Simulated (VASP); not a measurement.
NdN:

```
CELL_PARAMETERS angstrom
0.00000 2.56600 2.56600
2.56600 0.00000 2.56600
2.56600 2.56600 0.00000
ATOMIC_POSITIONS crystal
Nd 0.50000 0.50000 0.50000
N 0.00000 0.00000 0.00000
```

| Quantity | Value |
| --- | --- |
| Program | VASP 6.6.1 |
| Task | relaxation of cell and atoms |
| Functional | r2SCAN |
| Dispersion | D4 |
| Potentials or basis | VASP PAW PBE potentials, release 64 (Nd, N) |
| Cutoff | 600 eV |
| k mesh | 7 × 7 × 7 |
| Occupations | fermi-dirac, width 0.05 eV |
| Spin | collinear spin, ferromagnetic start |
| Starting moments | [3.0, 0.0] μB |

At the start: pressure -2.6 GPa; volume 16.90 Å³/atom.

**Question.** Where does the relaxation end?

**Answer.** Over 3 steps the energy falls by 2.8 meV/atom and the volume is 16.56 Å³/atom (-2.0 %); space group Fm-3m (No. 225, to 0.05 Å); moment 3.00 μB per cell.

Step by step:
| step | energy change (eV) | largest force (eV/Å) | pressure (GPa) | volume (Å³) |
| --- | --- | --- | --- | --- |
| 1 | 0.0000 | 0.0000 | -2.63 | 33.79 |
| 2 | 0.0006 | 0.0000 | 3.00 | 32.45 |
| 3 | -0.0056 | 0.0000 | 0.00 | 33.13 |

Final structure:
```
Nd N
1.0
     0.00000    2.54905    2.54905
     2.54905    0.00000    2.54905
     2.54905    2.54905    0.00000
Nd N
1 1
Direct
  0.50000 0.50000 0.50000
  0.00000 0.00000 0.00000
```

Caveat: the magnetic or orbital state may not be the lowest; the PAW data sets were made with another functional, which shifts forces and pressure a little; without U or exact exchange the f levels are misplaced, which can close gaps and shift moments and volumes; pairwise dispersion overbinds metals, which lowers pressure and volume.

Run time: the r2SCAN+D4 cell relaxation behind this (2 atoms in its input) took 23 min of wall time on one MPI rank of Intel Xeon Platinum 8259CL (Skylake/Cascade Lake). The command was `mpirun -np 1 vasp_std > vasp.out`. The host was shared, so the time is rough.
